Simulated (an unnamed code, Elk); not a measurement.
Density of states of TaS$_{2}$

```cif
data_structure
_symmetry_space_group_name_H-M 'P-3m1'
_symmetry_Int_Tables_number 164
_cell_length_a 3.3500
_cell_length_b 3.3500
_cell_length_c 5.8600
_cell_angle_alpha 90.000
_cell_angle_beta 90.000
_cell_angle_gamma 120.000
_cell_volume 56.95
loop_
_atom_site_label
_atom_site_type_symbol
_atom_site_symmetry_multiplicity
_atom_site_Wyckoff_symbol
_atom_site_fract_x
_atom_site_fract_y
_atom_site_fract_z
_atom_site_occupancy
Ta1 Ta 1 a 0.00000 0.00000 0.00000 1
S1 S 2 d 0.33333 0.66667 0.25000 1
```

The runs use the primitive cell with vectors (3.350, 0.000, 0.000), (-1.675, 2.901, 0.000), (0.000, 0.000, 5.860) Å, to which the k mesh refers.

The cell comes from COD entry 1537360, which wasn't checked; take it as a given geometry. It differs from other determinations.

Spin polarisation is left out, and whether a magnetic state lies lower isn't shown here.

Spin–orbit coupling is left out, though it moves levels of the heavy atoms by tenths of an eV or more.

All numbers below come from DFT, PBE, all-electron APW+lo, Dirac cores, scalar-relativistic bands (Elk 11.2.3 with local patches).

Settings: a Γ-centred 8×8×4 k mesh, Fermi–Dirac smearing of 0.0272 eV, R·Kmax = 8 on the mean sphere radius, lmax = 10, no spin polarisation; local orbitals for empty d or f shells were added to the species files; the unnamed code's LAPW agrees with Elk's plain run of this crystal in finding no gap (where the two part, Elk's levels and gaps are left out).

Problem. Which of the resolved shells contributes most within 0.3 eV of the Fermi level?

Solution. Ta d, with 46 % of all states there; S p follows with 12 %.

Problem. Where is the centre of the filled Ta d states between -15 eV and the top of the filled states?

Solution. -3.95 eV from the Fermi level.

Problem. Tabulate the density of states.

Solution. States per eV and cell, averaged over 0.4 eV, from -5.9 to 3.9 eV, with energies (bin centres) from the Fermi level; empty bins are left out. The partial columns, the largest 5 alone, are parts inside the muffin-tin spheres by angular momentum, or the part between the spheres (interstitial), summed over atoms of an element.
| E (eV) | total | interstitial | Ta d | S p | S d | Ta p |
| --- | --- | --- | --- | --- | --- | --- |
| -5.8 | 1.88 | 1.00 | 0.22 | 0.52 | 0.01 | 0.03 |
| -5.4 | 2.59 | 1.36 | 0.29 | 0.78 | 0.01 | 0.06 |
| -5.0 | 2.09 | 1.04 | 0.28 | 0.63 | 0.01 | 0.04 |
| -4.7 | 2.29 | 1.08 | 0.37 | 0.71 | 0.02 | 0.04 |
| -4.3 | 4.35 | 1.91 | 0.84 | 1.41 | 0.04 | 0.06 |
| -3.9 | 3.25 | 1.40 | 0.60 | 1.10 | 0.03 | 0.05 |
| -3.5 | 1.68 | 0.75 | 0.21 | 0.62 | 0.01 | 0.03 |
| -3.1 | 2.46 | 1.13 | 0.22 | 0.96 | 0.01 | 0.07 |
| -2.7 | 2.59 | 1.17 | 0.20 | 1.06 | 0.01 | 0.07 |
| -2.3 | 2.28 | 1.01 | 0.16 | 0.99 | 0.01 | 0.06 |
| -2.0 | 1.23 | 0.53 | 0.09 | 0.55 | 0.01 | 0.03 |
| -1.6 | 0.59 | 0.24 | 0.05 | 0.28 | 0.00 | 0.01 |
| -1.2 | 0.26 | 0.10 | 0.04 | 0.11 | 0.00 | 0.00 |
| -0.8 | 0.49 | 0.20 | 0.19 | 0.08 | 0.01 | 0.00 |
| -0.4 | 1.12 | 0.43 | 0.47 | 0.16 | 0.03 | 0.00 |
| 0.0 | 1.87 | 0.69 | 0.86 | 0.23 | 0.05 | 0.01 |
| 0.4 | 1.30 | 0.46 | 0.61 | 0.16 | 0.03 | 0.01 |
| 0.7 | 1.01 | 0.35 | 0.46 | 0.16 | 0.02 | 0.00 |
| 1.1 | 1.25 | 0.41 | 0.57 | 0.22 | 0.03 | 0.00 |
| 1.5 | 1.72 | 0.53 | 0.86 | 0.27 | 0.03 | 0.00 |
| 1.9 | 2.10 | 0.59 | 1.20 | 0.25 | 0.03 | 0.00 |
| 2.3 | 2.24 | 0.56 | 1.40 | 0.20 | 0.03 | 0.00 |
| 2.7 | 2.02 | 0.46 | 1.34 | 0.13 | 0.03 | 0.00 |
| 3.1 | 0.40 | 0.08 | 0.28 | 0.02 | 0.00 | 0.00 |
| 3.4 | 0.60 | 0.21 | 0.25 | 0.07 | 0.04 | 0.00 |
| 3.8 | 2.71 | 0.96 | 1.13 | 0.34 | 0.17 | 0.01 |

Wall-clock times with 3 atoms in the input: unnamed code, 41 s on one thread (processor not recorded). The times give a sense of scale. Some hosts were shared, so the times are rough. The unnamed code was a development build.
